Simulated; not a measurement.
**ZrS: biaxial against axial strain**

Aim: for ZrS, map the energy over biaxial and axial strain.

The COD entry's cell or inner coordinates are ideal or old and differ from later refinements, so a difference from it is no clean test against experiment.

Method: DFT PBE, scalar-relativistic, plane waves, PAW.

## Step 1: The starting structure

It takes space group Fm-3m (No. 225, cubic). Conventional cell: a = 5.250 Å, b = 5.250 Å, c = 5.250 Å, α = 90.00°, β = 90.00°, γ = 90.00°. Zr (site symmetry m-3m) is surrounded by 6 S at 2.62 Å. S (site symmetry m-3m) has 6 Zr at 2.62 Å as nearest neighbours.

As a file:

```cif
data_structure
_symmetry_space_group_name_H-M 'Fm-3m'
_symmetry_Int_Tables_number 225
_cell_length_a 5.2500
_cell_length_b 5.2500
_cell_length_c 5.2500
_cell_angle_alpha 90.000
_cell_angle_beta 90.000
_cell_angle_gamma 90.000
_cell_volume 144.70
loop_
_atom_site_label
_atom_site_type_symbol
_atom_site_symmetry_multiplicity
_atom_site_Wyckoff_symbol
_atom_site_fract_x
_atom_site_fract_y
_atom_site_fract_z
_atom_site_occupancy
Zr1 Zr 4 a 0.00000 0.00000 0.00000 1
S1 S 4 b 0.50000 0.00000 0.00000 1
```

No relaxation comes first: the listed cell is the starting point.

## Step 2: The reference cell

Reference values: F = -5088.6903 eV; pressure -1.65 GPa; largest force 0.000 eV/Å; gap on the mesh none (metal). It was computed beforehand with the settings of the runs below.

## Step 3: Setting up biaxial against axial strain

The cell is strained by p along both x and y and by q along z, with fractional coordinates fixed.

## Step 4: At p = -0.080, q = -0.080

Input file input.yaml:

```yaml
crystal:
  lattice:
    - [0.0, 2.415, 2.415]
    - [2.415, 0.0, 2.415]
    - [2.415, 2.415, 0.0]
  atoms:
    - { symbol: Zr, position: [0.0, 0.0, 0.0] }
    - { symbol: S, position: [0.5, 0.5, 0.5] }
basis:
  ecutwfc: 420
kpoints:
  mp_grid: { grid: [16, 16, 16] }
hamiltonian:
  xc: pbe
scf:
  occupations: { method: gaussian, width: 0.15 }
output:
  forces: true
  stress: true
  eigenvalues: true
```

The log of the run, shortened:

```text
Warning: RAYON_NUM_THREADS=1 ignored (pool sized by the plan → 1); use --threads N
[...]
Pseudopotentials: kind: paw
Pseudopotential: Zr, paw, valence charge 12, recommended cutoff 420 eV (normal), Zr.paw
Pseudopotential: S, paw, valence charge 6, recommended cutoff 420 eV (normal), S.paw
Functional definition: PBE
[...]
Crystal: 2 atoms, lattice volume = 28.170 Å³
Basis set: ecut = 420 eV, 537 PW (Γ), exchange–correlation on 48×48×48 points (8 copies of the dense FFT grid, shifted against one another)
Bands: 13, of which v1, the nominal top of the filled ones, is band 9 counted from 1 (8 counted from 0)
Symmetry: 48 space group operations
Space group: Fm-3m (ITA 225), of the structure as read, at distance tolerance 3.0e-5 Å
k-points: 145 of 4096
[...]
SCF iter   1: F=—  HF=-5087.677015 eV  |F-HF|=—  |Δ(HF+E_count)|=         —  Δρ=2.99e-3  dr2=2.11e-3  ethr=1.77e-3  ⟨swp⟩=5.6  Hψ=24522  notcnv=0
[...]
SCF iter   6: F=-5087.672935 eV  HF=-5087.672935 eV  |F-HF|=5.26e-9  |Δ(HF+E_count)|=   1.06e-8  Δρ=4.33e-6  dr2=6.29e-9  ethr=1.82e-10  ⟨swp⟩=5.1  Hψ=10356  notcnv=0
[...]
SCF converged after 6 iterations
Free energy (F): -5087.672935 eV
[...]
E sigma→0 (E₀):  -5087.668480 eV
Entropy (-TS):   -0.008910 eV (-4.455 meV/atom)
Fermi energy:    19.094581 eV
[...]
--- Forces (eV/Å), atoms counted from 1 ---
  atom   1  Zr    -0.00000000     0.00000000     0.00000000
  atom   2  S      0.00000000    -0.00000000     0.00000000
[...]
--- Stress (GPa, compression-positive) ---
       53.519666      -0.000000       0.000000
        0.000000      53.519666       0.000000
        0.000000       0.000000      53.519666
  P = ⅓ Tr σ = 53.5197 GPa (535.197 kbar)
--- Band table (eV; the first three rows and the last of 145) ---
  k-point 0: bands = ["-30.3447", "-8.3049", "-8.3049", "-8.3049", "2.1069", "15.6019", "15.6019", "15.6019", "17.1006", "17.1006", "17.1006", "18.0656", "18.0656", "23.4154", "26.3145", "33.7062", "33.7062"]
[...]
```

It took 2.3 s on 1 thread of an x86-64 CPU, shared host; peak memory 0.41 GiB.

## Step 5: At p = -0.080, q = 0.000

input.yaml, as its differences from that of step 4:

```diff
@@ -2,4 +2,4 @@
   lattice:
-    - [0.0, 2.415, 2.415]
-    - [2.415, 0.0, 2.415]
+    - [0.0, 2.415, 2.625]
+    - [2.415, 0.0, 2.625]
     - [2.415, 2.415, 0.0]
```

The log of the run, shortened:

```text
[...]
SCF converged after 6 iterations
Free energy (F): -5088.074528 eV
[...]
E sigma→0 (E₀):  -5088.067620 eV
Entropy (-TS):   -0.013816 eV (-6.908 meV/atom)
Fermi energy:    17.447748 eV
[...]
--- Forces (eV/Å), atoms counted from 1 ---
  atom   1  Zr    -0.00000000     0.00000000     0.00000000
  atom   2  S      0.00000000    -0.00000000    -0.00000000
[...]
--- Stress (GPa, compression-positive) ---
       45.641554       0.000000      -0.000000
        0.000000      45.641554      -0.000000
       -0.000000      -0.000000       6.650552
  P = ⅓ Tr σ = 32.6446 GPa (326.446 kbar)
--- Band table (eV; the first three rows and the last of 349) ---
  k-point 0: bands = ["-32.1085", "-10.1234", "-10.1234", "-10.0291", "0.8582", "13.7108", "14.1100", "14.1100", "15.0650", "16.1131", "16.1131", "16.1533", "16.7673", "21.2558", "24.7839", "30.8346", "30.8346"]
[...]
```

Run time: 6.4 s. Hardware: 1 thread of an x86-64 CPU, shared host; peak memory 0.5 GiB.

## Step 6: p = -0.080, q = 0.080

input.yaml, as its differences from that of step 5:

```diff
@@ -2,4 +2,4 @@
   lattice:
-    - [0.0, 2.415, 2.625]
-    - [2.415, 0.0, 2.625]
+    - [0.0, 2.415, 2.835]
+    - [2.415, 0.0, 2.835]
     - [2.415, 2.415, 0.0]
```

The log of the run, shortened:

```text
Warning: RAYON_NUM_THREADS=1 ignored (pool sized by the plan → 1); use --threads N
[...]
[... 4 set-up lines as earlier in the session ...]
[...]
Crystal: 2 atoms, lattice volume = 33.069 Å³
Basis set: ecut = 420 eV, 641 PW (Γ), exchange–correlation on 50×50×48 points (8 copies of the dense FFT grid, shifted against one another)
Bands: 13, of which v1, the nominal top of the filled ones, is band 9 counted from 1 (8 counted from 0)
Symmetry: 16 space group operations
Space group: I4/mmm (ITA 139), of the structure as read, at distance tolerance 3.2e-5 Å
k-points: 349 of 4096
[...]
SCF iter   1: F=—  HF=-5088.038269 eV  |F-HF|=—  |Δ(HF+E_count)|=         —  Δρ=3.05e-3  dr2=3.33e-3  ethr=1.77e-3  ⟨swp⟩=5.4  Hψ=58123  notcnv=0
[...]
SCF iter   6: F=-5088.035283 eV  HF=-5088.035283 eV  |F-HF|=1.78e-10  |Δ(HF+E_count)|=   2.80e-8  Δρ=4.11e-6  dr2=4.64e-9  ethr=5.56e-10  ⟨swp⟩=7.1  Hψ=25425  notcnv=0
[...]
SCF converged after 6 iterations
Free energy (F): -5088.035283 eV
[...]
E sigma→0 (E₀):  -5088.028120 eV
Entropy (-TS):   -0.014326 eV (-7.163 meV/atom)
Fermi energy:    16.004504 eV
[...]
--- Forces (eV/Å), atoms counted from 1 ---
  atom   1  Zr    -0.00000000    -0.00000000     0.00000000
  atom   2  S      0.00000000     0.00000000     0.00000000
[...]
--- Stress (GPa, compression-positive) ---
       38.377558       0.000000       0.000000
        0.000000      38.377558       0.000000
        0.000000       0.000000      -9.032765
  P = ⅓ Tr σ = 22.5741 GPa (225.741 kbar)
--- Band table (eV; the first three rows and the last of 349) ---
  k-point 0: bands = ["-33.6441", "-11.6843", "-11.6843", "-11.5790", "-0.2518", "12.2249", "12.7487", "12.7487", "13.3546", "14.2765", "15.2203", "15.2203", "15.5431", "19.7730", "23.5307", "28.6004", "28.6004"]
[...]
```

Run time: 5.8 s. Hardware: 1 thread of an x86-64 CPU, shared host; peak memory 0.51 GiB.

## Step 7: p = 0.000, q = -0.080

input.yaml, as its differences from that of step 6:

```diff
@@ -2,5 +2,5 @@
   lattice:
-    - [0.0, 2.415, 2.835]
-    - [2.415, 0.0, 2.835]
-    - [2.415, 2.415, 0.0]
+    - [0.0, 2.625, 2.415]
+    - [2.625, 0.0, 2.415]
+    - [2.625, 2.625, 0.0]
   atoms:
```

The log of the run, shortened:

```text
[...]
SCF converged after 6 iterations
Free energy (F): -5088.413671 eV
[...]
E sigma→0 (E₀):  -5088.407301 eV
Entropy (-TS):   -0.012741 eV (-6.370 meV/atom)
Fermi energy:    15.980381 eV
[...]
--- Forces (eV/Å), atoms counted from 1 ---
  atom   1  Zr    -0.00000000     0.00000000     0.00000000
  atom   2  S      0.00000000     0.00000000    -0.00000000
[...]
--- Stress (GPa, compression-positive) ---
        2.273327       0.000000       0.000000
        0.000000       2.273327       0.000000
        0.000000       0.000000      38.382481
  P = ⅓ Tr σ = 14.3097 GPa (143.097 kbar)
--- Band table (eV; the first three rows and the last of 349) ---
  k-point 0: bands = ["-33.7833", "-11.8363", "-11.7352", "-11.7352", "-0.2587", "12.3396", "12.3396", "12.7197", "14.1770", "14.1770", "15.0332", "15.0738", "15.1137", "19.0145", "23.2829", "28.0331", "29.4050"]
[...]
```

Wall time 5.5 s (1 thread of an x86-64 CPU, shared host); peak memory 0.51 GiB.

## Step 8: Point p = 0.000, q = 0.080

input.yaml, as its differences from that of step 7:

```diff
@@ -2,4 +2,4 @@
   lattice:
-    - [0.0, 2.625, 2.415]
-    - [2.625, 0.0, 2.415]
+    - [0.0, 2.625, 2.835]
+    - [2.625, 0.0, 2.835]
     - [2.625, 2.625, 0.0]
```

The log of the run, shortened:

```text
Warning: RAYON_NUM_THREADS=1 ignored (pool sized by the plan → 1); use --threads N
[...]
[... 4 set-up lines as earlier in the session ...]
[...]
Crystal: 2 atoms, lattice volume = 39.070 Å³
Basis set: ecut = 420 eV, 773 PW (Γ), exchange–correlation on 54×54×50 points (8 copies of the dense FFT grid, shifted against one another)
Bands: 13, of which v1, the nominal top of the filled ones, is band 9 counted from 1 (8 counted from 0)
[... 1 set-up line as earlier in the session ...]
Space group: I4/mmm (ITA 139), of the structure as read, at distance tolerance 3.4e-5 Å
k-points: 349 of 4096
[...]
SCF iter   1: F=—  HF=-5088.518300 eV  |F-HF|=—  |Δ(HF+E_count)|=         —  Δρ=1.80e-3  dr2=1.04e-3  ethr=1.77e-3  ⟨swp⟩=5.4  Hψ=55162  notcnv=0
[...]
SCF iter   6: F=-5088.516589 eV  HF=-5088.516589 eV  |F-HF|=1.73e-8  |Δ(HF+E_count)|=   1.68e-7  Δρ=8.24e-6  dr2=3.52e-8  ethr=5.56e-10  ⟨swp⟩=5.8  Hψ=26616  notcnv=0
[...]
SCF converged after 6 iterations
Free energy (F): -5088.516589 eV
[...]
E sigma→0 (E₀):  -5088.508074 eV
Entropy (-TS):   -0.017030 eV (-8.515 meV/atom)
Fermi energy:    13.364726 eV
[...]
--- Forces (eV/Å), atoms counted from 1 ---
  atom   1  Zr    -0.00000000     0.00000000     0.00000000
  atom   2  S      0.00000000     0.00000000     0.00000000
[...]
--- Stress (GPa, compression-positive) ---
       -4.848402       0.000000       0.000000
        0.000000      -4.848402       0.000000
        0.000000       0.000000     -14.735753
  P = ⅓ Tr σ = -8.1442 GPa (-81.442 kbar)
--- Band table (eV; the first three rows and the last of 349) ---
  k-point 0: bands = ["-36.7766", "-14.7462", "-14.7462", "-14.7308", "-2.1391", "9.8150", "9.9013", "9.9013", "11.7249", "12.4317", "12.4508", "12.4508", "12.9059", "14.9558", "20.6081", "24.6092", "24.6092"]
[...]
```

Run time: 6.5 s. Hardware: 1 thread of an x86-64 CPU, shared host; peak memory 0.53 GiB.

## Step 9: p = 0.080, q = -0.080

input.yaml, as its differences from that of step 8:

```diff
@@ -2,5 +2,5 @@
   lattice:
-    - [0.0, 2.625, 2.835]
-    - [2.625, 0.0, 2.835]
-    - [2.625, 2.625, 0.0]
+    - [0.0, 2.835, 2.415]
+    - [2.835, 0.0, 2.415]
+    - [2.835, 2.835, 0.0]
   atoms:
```

The log of the run, shortened:

```text
[...]
SCF converged after 6 iterations
Free energy (F): -5088.145393 eV
[...]
E sigma→0 (E₀):  -5088.137032 eV
Entropy (-TS):   -0.016721 eV (-8.360 meV/atom)
Fermi energy:    13.389910 eV
[...]
--- Forces (eV/Å), atoms counted from 1 ---
  atom   1  Zr    -0.00000000     0.00000000    -0.00000000
  atom   2  S      0.00000000    -0.00000000    -0.00000000
[...]
--- Stress (GPa, compression-positive) ---
      -13.828898       0.000000       0.000000
        0.000000     -13.828898       0.000000
        0.000000      -0.000000      25.423071
  P = ⅓ Tr σ = -0.7449 GPa (-7.449 kbar)
--- Band table (eV; the first three rows and the last of 349) ---
  k-point 0: bands = ["-36.5994", "-14.6590", "-14.5658", "-14.5658", "-2.1409", "9.8571", "9.8571", "10.2869", "11.8439", "11.8439", "12.1075", "12.5473", "13.3013", "16.1372", "20.8516", "23.7947", "26.0110"]
[...]
```

Run time: 6.2 s. Hardware: 1 thread of an x86-64 CPU, shared host; peak memory 0.53 GiB.

## Step 10: p = 0.080, q = 0.000

input.yaml, as its differences from that of step 9:

```diff
@@ -2,4 +2,4 @@
   lattice:
-    - [0.0, 2.835, 2.415]
-    - [2.835, 0.0, 2.415]
+    - [0.0, 2.835, 2.625]
+    - [2.835, 0.0, 2.625]
     - [2.835, 2.835, 0.0]
```

The log of the run, shortened:

```text
Warning: RAYON_NUM_THREADS=1 ignored (pool sized by the plan → 1); use --threads N
[...]
[... 4 set-up lines as earlier in the session ...]
[...]
Crystal: 2 atoms, lattice volume = 42.195 Å³
Basis set: ecut = 420 eV, 821 PW (Γ), exchange–correlation on 54×54×54 points (8 copies of the dense FFT grid, shifted against one another)
Bands: 13, of which v1, the nominal top of the filled ones, is band 9 counted from 1 (8 counted from 0)
[... 1 set-up line as earlier in the session ...]
Space group: I4/mmm (ITA 139), of the structure as read, at distance tolerance 3.5e-5 Å
k-points: 349 of 4096
[...]
SCF iter   1: F=—  HF=-5088.279220 eV  |F-HF|=—  |Δ(HF+E_count)|=         —  Δρ=1.78e-3  dr2=8.41e-4  ethr=1.77e-3  ⟨swp⟩=5.4  Hψ=54227  notcnv=0
[...]
SCF iter   6: F=-5088.277836 eV  HF=-5088.277836 eV  |F-HF|=1.84e-9  |Δ(HF+E_count)|=   6.46e-9  Δρ=2.76e-6  dr2=2.36e-9  ethr=3.67e-10  ⟨swp⟩=5.1  Hψ=25986  notcnv=0
[...]
SCF converged after 6 iterations
Free energy (F): -5088.277836 eV
[...]
E sigma→0 (E₀):  -5088.268448 eV
Entropy (-TS):   -0.018776 eV (-9.388 meV/atom)
Fermi energy:    12.213575 eV
[...]
--- Forces (eV/Å), atoms counted from 1 ---
  atom   1  Zr    -0.00000000     0.00000000     0.00000000
  atom   2  S     -0.00000000    -0.00000000    -0.00000000
[...]
--- Stress (GPa, compression-positive) ---
      -16.698958       0.000000      -0.000000
        0.000000     -16.698958      -0.000000
       -0.000000      -0.000000      -7.799875
  P = ⅓ Tr σ = -13.7326 GPa (-137.326 kbar)
--- Band table (eV; the first three rows and the last of 349) ---
  k-point 0: bands = ["-38.0833", "-16.0425", "-16.0378", "-16.0378", "-2.9346", "8.7610", "8.7610", "8.8209", "10.9892", "10.9892", "11.5020", "11.5956", "11.6213", "13.3842", "19.4280", "22.5896", "23.4436"]
[...]
```

Run time: 6.8 s. Hardware: 1 thread of an x86-64 CPU, shared host; peak memory 0.55 GiB.

## Step 11: At p = 0.080, q = 0.080

input.yaml, as its differences from that of step 10:

```diff
@@ -2,4 +2,4 @@
   lattice:
-    - [0.0, 2.835, 2.625]
-    - [2.835, 0.0, 2.625]
+    - [0.0, 2.835, 2.835]
+    - [2.835, 0.0, 2.835]
     - [2.835, 2.835, 0.0]
```

The log of the run, shortened:

```text
[...]
SCF converged after 6 iterations
Free energy (F): -5087.973383 eV
[...]
E sigma→0 (E₀):  -5087.962369 eV
Entropy (-TS):   -0.022027 eV (-11.014 meV/atom)
Fermi energy:    11.154487 eV
[...]
--- Forces (eV/Å), atoms counted from 1 ---
  atom   1  Zr    -0.00000000     0.00000000    -0.00000000
  atom   2  S      0.00000000    -0.00000000     0.00000000
[...]
--- Stress (GPa, compression-positive) ---
      -18.611472      -0.000000      -0.000000
        0.000000     -18.611472      -0.000000
        0.000000       0.000000     -18.611472
  P = ⅓ Tr σ = -18.6115 GPa (-186.115 kbar)
--- Band table (eV; the first three rows and the last of 145) ---
  k-point 0: bands = ["-39.3315", "-17.2731", "-17.2731", "-17.2731", "-3.6487", "7.7728", "7.7728", "7.7728", "10.2304", "10.2304", "10.2304", "10.7135", "10.7135", "11.4450", "18.2699", "21.4854", "21.4854"]
[...]
```

Run time: 3.5 s. Hardware: 1 thread of an x86-64 CPU, shared host; peak memory 0.44 GiB.

## Step 12: All points together

Energy above the undisturbed cell in meV/atom; points alike by symmetry are filled in, and a dash was not computed:

| p \ q | -0.080 | -0.040 | 0.000 | 0.040 | 0.080 |
| --- | --- | --- | --- | --- | --- |
| -0.080 | 508.7 | – | 307.9 | – | 327.5 |
| -0.040 | – | – | – | – | – |
| 0.000 | 138.3 | – | 0.0 | – | 86.8 |
| 0.040 | – | – | – | – | – |
| 0.080 | 272.4 | – | 206.2 | – | 358.4 |

Pressure in GPa:

```csv
p \ q,-0.080,-0.040,0.000,0.040,0.080
-0.080,53.5,–,32.6,–,22.6
-0.040,–,–,–,–,–
0.000,14.3,–,-1.6,–,-8.1
0.040,–,–,–,–,–
0.080,-0.7,–,-13.7,–,-18.6
```

## Step 13: Results

| quantity | value |
| --- | --- |
| highest point | 508.7 meV/atom at (p, q) = (-0.080, -0.080) |
| lowest point away from the origin | 86.8 meV/atom at (0.000, 0.080) |

**Reading.** The undisturbed cell is the lowest computed point. At |p| = |q| = 0.080, points where p and q have the same sign cost 433.6 meV/atom on average, those of opposite sign 300.0: stretching in the plane is cheaper with a contraction along z.
